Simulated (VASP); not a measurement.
# AlHO2 (Pnma) in VASP: single point with PBE

Aim: the single point of AlHO2 with PBE.

Program: VASP 6.6.1. These are calculated values, not measurements. Logs are shortened: lines on timing, memory, paths and dates and some standing lists are left out, and cuts for length are marked.

## (1) The undisturbed crystal

The structure is orthorhombic, space group Pnma (No. 62). The conventional cell has a = 9.421 Å, b = 2.845 Å, c = 4.401 Å, α = 90.00°, β = 90.00°, γ = 90.00°. Around Al (site symmetry m) lie 6 O at 1.85 to 1.98 Å. H (site symmetry m) is surrounded by 1 O at 0.99 Å. O (site symmetry m) is surrounded by 1 H at 1.69 Å and 3 Al at 1.85 to 1.86 Å. O (site symmetry m) is surrounded by 1 H at 0.99 Å.

## (2) Single point, PBE (ions relaxed at fixed cell)

Input file INCAR:

```
SYSTEM = AlHO2
PREC = Accurate ; ENCUT = 520
EDIFF = 1E-6 ; ISMEAR = -1
SIGMA = 0.02 ; LREAL = Auto
LASPH = .True. ; NELM = 100
ALGO = Fast ; ISIF = 2
LWAVE = .False. ; LCHARG = .True.
GGA = PE ; LELF = .True.
LVHAR = .True. ; NBANDS = 46
```

Input file KPOINTS:

```
Automatic mesh
0
Gamma
  3 7 5
  0 0 0
```

Input file POSCAR:

```
AlHO2
1.0
    9.4210000000      0.0000000000      0.0000000000
    0.0000000000      2.8450000000      0.0000000000
    0.0000000000      0.0000000000      4.4010000000
Al H O
4 4 8
Direct
    0.8569964312      0.2500000000      0.0504896645
    0.1430035688      0.7500000000      0.9495103355
    0.6430035688      0.7500000000      0.5504896645
    0.3569964312      0.2500000000      0.4495103355
    0.0926247517      0.2500000000      0.4126781537
    0.9073752483      0.7500000000      0.5873218463
    0.4073752483      0.7500000000      0.9126781537
    0.5926247517      0.2500000000      0.0873218463
    0.1964302939      0.2500000000      0.7008421967
    0.8035697061      0.7500000000      0.2991578033
    0.3035697061      0.7500000000      0.2008421967
    0.6964302939      0.2500000000      0.7991578033
    0.0553566678      0.2500000000      0.1963925788
    0.9446433322      0.7500000000      0.8036074212
    0.4446433322      0.7500000000      0.6963925788
    0.5553566678      0.2500000000      0.3036074212
```

Potentials or basis: VASP PAW PBE potentials, release 64 (Al, H, O).

Run with:

```
> cat potpaw_PBE.64/Al/POTCAR potpaw_PBE.64/H/POTCAR potpaw_PBE.64/O/POTCAR > POTCAR
> mpirun -np 1 vasp_std > vasp.out
```

OUTCAR:

```text
SYSTEM = AlHO2
   PREC = Accurate
   ENCUT = 520
   EDIFF = 1E-6
   ISMEAR = -1
   LREAL = Auto
   LASPH = .True.
   NELM = 100
   ISIF = 2
   GGA = PE

 ion  position               nearest neighbor table
   1  0.857  0.250  0.050-  10 1.86  10 1.86  12 1.87  14 1.97  14 1.97  13 1.98   2 3.08   2 3.08
                             3 3.31   3 3.31   3 3.31   3 3.31
   2  0.143  0.750  0.950-   9 1.86   9 1.86  11 1.87  13 1.97  13 1.97  14 1.98   1 3.08   1 3.08
                             4 3.31   4 3.31   4 3.31   4 3.31
   3  0.643  0.750  0.550-  12 1.86  12 1.86  10 1.87  16 1.97  16 1.97  15 1.98   4 3.08   4 3.08
                             1 3.31   1 3.31   1 3.31   1 3.31
   4  0.357  0.250  0.450-  11 1.86  11 1.86   9 1.87  15 1.97  15 1.97  16 1.98   3 3.08   3 3.08
                             2 3.31   2 3.31   2 3.31   2 3.31
   5  0.093  0.250  0.413-  13 1.01
   6  0.907  0.750  0.587-  14 1.01
   7  0.407  0.750  0.913-  15 1.01
   8  0.593  0.250  0.087-  16 1.01
   9  0.196  0.250  0.701-   2 1.86   2 1.86   4 1.87
  10  0.804  0.750  0.299-   1 1.86   1 1.86   3 1.87
  11  0.304  0.750  0.201-   4 1.86   4 1.86   2 1.87
  12  0.696  0.250  0.799-   3 1.86   3 1.86   1 1.87
  13  0.055  0.250  0.196-   5 1.01   2 1.97   2 1.97   1 1.98
  14  0.945  0.750  0.804-   6 1.01   1 1.97   1 1.97   2 1.98
  15  0.445  0.750  0.696-   7 1.01   4 1.97   4 1.97   3 1.98
  16  0.555  0.250  0.304-   8 1.01   3 1.97   3 1.97   4 1.98

  LATTYP: Found a simple orthorhombic cell.
 ALAT       =     2.8450000000
 B/A-ratio  =     1.5469244288
 C/A-ratio  =     3.3114235501

  Lattice vectors:

 A1 = (   0.0000000000,   2.8450000000,   0.0000000000)
 A2 = (   0.0000000000,   0.0000000000,   4.4010000000)
 A3 = (   9.4210000000,   0.0000000000,   0.0000000000)

Analysis of symmetry for initial positions (statically):
=====================================================================
 Subroutine PRICEL returns:
 Original cell was already a primitive cell.

 Routine SETGRP: Setting up the symmetry group for a
 simple orthorhombic supercell.

 Subroutine GETGRP returns: Found  8 space group operations
 (whereof  2 operations were pure point group operations)
 out of a pool of  8 trial point group operations.

The static configuration has the point symmetry S_2 .
 The point group associated with its full space group is D_2h.

Analysis of symmetry for dynamics (positions and initial velocities):
=====================================================================
 Subroutine PRICEL returns:
 Original cell was already a primitive cell.

 Routine SETGRP: Setting up the symmetry group for a
 simple orthorhombic supercell.

 Subroutine GETGRP returns: Found  8 space group operations
 (whereof  2 operations were pure point group operations)
 out of a pool of  8 trial point group operations.

The dynamic configuration has the point symmetry S_2 .
 The point group associated with its full space group is D_2h.

 Subroutine INISYM returns: Found  8 space group operations
 (whereof  2 operations are pure point group operations),
 and found     1 'primitive' translations

----------------------------------------------------------------------------------------

                                     Primitive cell

  volume of cell :     117.9589

  direct lattice vectors                    reciprocal lattice vectors
     9.421000000  0.000000000  0.000000000     0.106145844  0.000000000  0.000000000
     0.000000000  2.845000000  0.000000000     0.000000000  0.351493849  0.000000000
     0.000000000  0.000000000  4.401000000     0.000000000  0.000000000  0.227221086

  length of vectors
     9.421000000  2.845000000  4.401000000     0.106145844  0.351493849  0.227221086

  position of ions in fractional coordinates (direct lattice)
     0.856996431  0.250000000  0.050489664
     0.143003569  0.750000000  0.949510336
     0.643003569  0.750000000  0.550489664
     0.356996431  0.250000000  0.449510336
     0.092624752  0.250000000  0.412678154
     0.907375248  0.750000000  0.587321846
[... 8 lines left out ...]
     0.444643332  0.750000000  0.696392579
     0.555356668  0.250000000  0.303607421

  ion indices of the primitive-cell ions
   primitive index   ion index
                 1           1
                 2           2
                 3           3
                 4           4
                 5           5
                 6           6
[... 8 lines left out ...]
                15          15
                16          16

----------------------------------------------------------------------------------------

 KPOINTS: Automatic mesh

Automatic generation of k-mesh.
 Grid dimensions read from file:
 generate k-points for:    3    7    5

 Generating k-lattice:

  Cartesian coordinates                     Fractional coordinates (reciprocal lattice)
     0.035381948  0.000000000  0.000000000     0.333333333  0.000000000  0.000000000
     0.000000000  0.050213407  0.000000000     0.000000000  0.142857143  0.000000000
     0.000000000  0.000000000  0.045444217     0.000000000  0.000000000  0.200000000

  Length of vectors
     0.035381948  0.050213407  0.045444217

  Shift w.r.t. Gamma in fractional coordinates (k-lattice)
     0.000000000  0.000000000  0.000000000

 Subroutine IBZKPT returns following result:
 ===========================================

 Found     24 irreducible k-points:

 Following reciprocal coordinates:
            Coordinates               Weight
  0.000000  0.000000  0.000000      1.000000
  0.333333  0.000000  0.000000      2.000000
  0.000000  0.142857  0.000000      2.000000
  0.333333  0.142857  0.000000      4.000000
  0.000000  0.285714  0.000000      2.000000
  0.333333  0.285714  0.000000      4.000000
[... 16 lines left out ...]
  0.000000  0.428571  0.400000      4.000000
  0.333333  0.428571  0.400000      8.000000
   k-points           NKPTS =     24   k-points in BZ     NKDIM =     24   number of bands    NBANDS=     46
   number of dos      NEDOS =    301   number of ions     NIONS =     16
   total plane-waves  NPLWV =  60480
   dimension x,y,z NGX =    70 NGY =   24 NGZ =   36
   dimension x,y,z NGXF=   140 NGYF=   48 NGZF=   72
   ions per type =               4   4   8
   NGX,Y,Z   is equivalent  to a cutoff of  12.35, 14.02, 13.60 a.u.
   NGXF,Y,Z  is equivalent  to a cutoff of  24.70, 28.05, 27.20 a.u.
 SYSTEM =  AlHO2
   PREC   = accura    normal or accurate (medium, high low for compatibility)
   ISTART =      0    job   : 0-new  1-cont  2-samecut
   ICHARG =      2    charge: 1-file 2-atom 10-const
   ISPIN  =      1    spin polarized calculation?
   LNONCOLLINEAR =      F non collinear calculations
   LSORBIT =      F    spin-orbit coupling
   LASPH  =      T    aspherical Exc in radial PAW
   ENCUT  =  520.0 eV  38.22 Ry    6.18 a.u.  17.52  5.29  8.18*2*pi/ulx,y,z
   NELM   =    100;   NELMIN=  2; NELMDL= -5     # of ELM steps
   EDIFF  = 0.1E-05   stopping-criterion for ELM
   LREAL  =      T    real-space projection
   EDIFFG = 0.1E-04   stopping-criterion for IOM
   NSW    =      0    number of steps for IOM
   IBRION =     -1    ionic relax: 0-MD 1-quasi-New 2-CG
   NFREE  =      0    steps in history (QN), initial steepest desc. (CG)
   ISIF   =      2    stress and relaxation
   ISYM   =      2    0-nonsym 1-usesym 2-fastsym
   POTIM  = 0.5000    time-step for ionic-motion
   TEBEG  =    0.0;   TEEND  =   0.0 temperature during run
   PSTRESS=    0.0 pullay stress
   NELECT =      64.0000    total number of electrons
   NUPDOWN=      -1.0000    fix difference up-down
   EMIN   =  10.00;   EMAX   =-10.00  energy-range for DOS
   EFERMI =   0.00;   METHOD = LEGACY
   ISMEAR =    -1;   SIGMA  =   0.02  broadening in eV -4-tet -1-fermi 0-gaus
   EFERMI_NEDOS =   21; number of points for ismear=-14 and -15
   IALGO  =     68    algorithm
   IMIX   =      4    mixing-type and parameters
     AMIX     =   0.40;   BMIX     =  1.00
     AMIX_MAG =   1.60;   BMIX_MAG =  1.00
  volume/ion in A,a.u.               =       7.37        49.75
  Fermi-wavevector in a.u.,A,eV,Ry     =   1.335236  2.523230 24.257207  1.782854
  Thomas-Fermi vector in A             =   2.463956
   LORBIT       =      0    0 simple, 1 ext, 2 COOP (PROOUT), +10 PAW based schemes
   GGA     = PE    functional components
   LHFCALC =     F    Hartree Fock is set to
   AEXX    =    0.0000 exact exchange contribution
   IVDW    =     0    specifies the selected vdW correction
   LEPSILON=     F    determine dielectric tensor
   LRPA    =     F    only Hartree local field effects (RPA)
 non-spin polarized calculation
 RMM-DIIS sequential band-by-band and
  energy-cutoff  :      520.00
  volume of cell :      117.96
 maximum number of plane-waves:      3208
 NGX is ok and might be reduce to    70
   NGX = 35   NGY = 11   NGZ = 17

 number of electron      64.0000027 magnetization

 Free energy of the ion-electron system (eV)
  ---------------------------------------------------
  ext. energy  EPLUGINS =         0.00000000
  ---------------------------------------------------
  free energy    TOTEN  =      -104.84589456 eV

  energy without entropy =     -104.84589456  energy(sigma->0) =     -104.84589456

 E-fermi :   4.9130     XC(G=0): -11.1554

 val. band max:        4.5011286961   @ k =   0.0000   0.0000   0.0000
 cond. band min:      10.3860825057   @ k =   0.0000   0.0000   0.0000
 fundamental gap:      5.8849538096
 Fermi energy:         4.9129790082

 k-point     1 :       0.0000    0.0000    0.0000
  band No.  band energies     occupation
      1     -15.2852      2.00000
      2     -14.8637      2.00000
      3     -14.0846      2.00000
      4     -13.5049      2.00000
      5     -12.4716      2.00000
      6     -12.3546      2.00000
[... 36 lines left out ...]
     43      17.4198      0.00000
     44      17.4302      0.00000
[... 1039 lines left out ...]
      3     -13.6363      2.00000
      4     -13.6292      2.00000
      5     -12.0281      2.00000
      6     -12.0059      2.00000
[... 36 lines left out ...]
     43      16.9361      0.00000
     44      16.9784      0.00000
 [bands above 44 left out]

------------------------ aborting loop because EDIFF is reached ----------------------------------------

  FORCE on cell =-STRESS in cart. coord.  units (eV):
  Direction    XX          YY          ZZ          XY          YZ          ZX
  --------------------------------------------------------------------------------------
  -------------------------------------------------------------------------------------
  Total        3.2723918      3.5996887      2.6184853      0.0000000      0.0000000      0.0000000
  in kB       44.4472849     48.8927977     35.5655950      0.0000000      0.0000000      0.0000000
  external PRESSURE =      42.9685592 kB  Pullay stress =       0.0000000 kB

 VOLUME and BASIS-vectors are now :
 -----------------------------------------------------------------------------
  energy-cutoff  :      520.00
  volume of cell :      117.96
      direct lattice vectors                 reciprocal lattice vectors
     9.421000000  0.000000000  0.000000000     0.106145844  0.000000000  0.000000000
     0.000000000  2.845000000  0.000000000     0.000000000  0.351493849  0.000000000
     0.000000000  0.000000000  4.401000000     0.000000000  0.000000000  0.227221086

 POSITION                                       TOTAL-FORCE (eV/Angst)
 -----------------------------------------------------------------------------------
      8.07376      0.71125      0.22221         0.028512     -0.000000     -0.001577
      1.34724      2.13375      4.17879        -0.028512      0.000000      0.001577
      6.05774      2.13375      2.42271        -0.028512     -0.000000     -0.001577
      3.36326      0.71125      1.97829         0.028512      0.000000      0.001577
      0.87262      0.71125      1.81620         0.026773     -0.000000      0.064335
      8.54838      2.13375      2.58480        -0.026773     -0.000000     -0.064335
[... 8 lines left out ...]
      4.18898      2.13375      3.06482         0.027892      0.000000     -0.063980
      5.23202      0.71125      1.33618        -0.027892      0.000000      0.063980
 -----------------------------------------------------------------------------------
    total drift:                                0.000000     -0.000000      0.000000

  FREE ENERGIE OF THE ION-ELECTRON SYSTEM (eV)
  ---------------------------------------------------
  free  energy   TOTEN  =      -104.8458945631 eV

  energy  without entropy=     -104.8458945631  energy(sigma->0) =     -104.84589456
```

It took 2.7 min on 1 thread of Intel Xeon Platinum 8488C (Sapphire Rapids), shared host; peak memory 0.27 GiB.

What came out:

```
Free energy            : -104.8459 eV
Pressure               : 4.3 GPa
Largest force          : 0.070 eV/Å
Band gap on the k mesh : 5.89 eV, direct
```

Forces in eV/Å, atoms in the order of the input:
```
Al   0.029  0.000 -0.002
Al  -0.029  0.000  0.002
Al  -0.029  0.000 -0.002
Al   0.029  0.000  0.002
H    0.027  0.000  0.064
H   -0.027  0.000 -0.064
H   -0.027  0.000  0.064
H    0.027  0.000 -0.064
O    0.001  0.000 -0.003
O   -0.001  0.000  0.003
O   -0.001  0.000 -0.003
O    0.001  0.000  0.003
O   -0.028  0.000 -0.064
O    0.028  0.000  0.064
O    0.028  0.000 -0.064
O   -0.028  0.000  0.064
```

Stress tensor (GPa, compression positive):
```
4.44 0.00 0.00
0.00 4.89 0.00
0.00 0.00 3.56
```

Caveat: an odd mesh through Γ misses points on the zone boundary, where band edges often lie.
